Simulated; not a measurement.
# What DFT gives for AlBW

```yaml
crystal:
  lattice:
    - [3.23128, 0.00000, 0.00000]
    - [1.61564, -7.01740, 0.00000]
    - [0.00000, 0.00000, -3.13076]
  atoms:
    - { symbol: W, position: [0.91002, 0.17996, 0.75000] }
    - { symbol: W, position: [0.08998, 0.82004, 0.25000] }
    - { symbol: Al, position: [0.30058, 0.39884, 0.25000] }
    - { symbol: Al, position: [0.69942, 0.60116, 0.75000] }
    - { symbol: B, position: [0.46450, 0.07100, 0.25000] }
    - { symbol: B, position: [0.53550, 0.92900, 0.75000] }
```

Method: r2SCAN, no spin polarisation; PAW, plane waves to 500 eV, 8×8×8 Γ-centred mesh, fermi-dirac occupations (width 0.1 eV), atoms fixed.

Forces: The largest is on B5 (and as large on other atoms): 0.32 eV/Å, components (0.00, 0.32, 0.00). It makes 58° with the line to a nearest neighbour, B6 at 1.86 Å.
Formation energy: -0.32 eV an atom against the elements' usual phases (free molecules for gases, crystals otherwise, with no correction for O₂ or N₂), so it is bound against them; other compounds may still compete. Relaxing would lower it.
Electronic structure: It is a metal, with about 0.81 states/eV a cell as the mean within 0.25 eV of the Fermi level, mostly W d (72 %) and Al p (14 %).
Charges: Bader charges in e: Al +1.43, B -1.00, W -0.43. In the mean Al gives up most and B takes most.
Stress: The pressure is -6.1 GPa (compression positive), so with the atoms held at these fractions the cell would first shrink.

Origin: a database entry at a rescaled volume.

Timing: the run behind this (6 atoms in its input) took 3.7 min (wall time) on one thread (processor not recorded). The program was a development build.
